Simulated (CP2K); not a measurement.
Runs of CP2K 2026.2 on TlCl. Symmetry: Pm-3m, No. 221, cubic system. Conventional cell: a = 3.834 Å, b = 3.834 Å, c = 3.834 Å, α = 90.00°, β = 90.00°, γ = 90.00°. Tl (site symmetry m-3m) has 8 Cl at 3.32 Å as nearest neighbours. Cl (site symmetry m-3m) has 8 Tl at 3.32 Å as nearest neighbours. 

```tsv
level	cutoff of the non-local correlation (Ry)	pressure (GPa)
r2SCAN	-	(a)
PBEsol	-	-1.1
PBE	-	1.5
LDA	-	-2.7
BLYP	-	3.8
PW91	-	(b)
vdW-DF-cx	300	-0.8
```

Alike in all rows: task band structure; potentials or basis POTENTIAL_UZH Tl GTH-PBE-q13, Cl GTH-PBE-q7; TZVP-MOLOPT-PBE-GTH basis; no spin polarisation; cell as given; k mesh 7 × 7 × 7; smearing fermi-dirac 0.05 eV.

Task: Estimate the missing entries.

Result: (a) -0.2; (b) 1.2.

Caveats: the basis of atomic orbitals isn't converged, which shifts pressures, moduli and gaps; the potentials were made for another functional, which shifts forces and pressure (some runs).

Time and hardware: 7 timed runs behind this (inputs of 2 atoms) took 20 to 51 s of wall time each (median 22 s), on one thread of Arm Neoverse V2. The hosts were shared, so the times are rough.
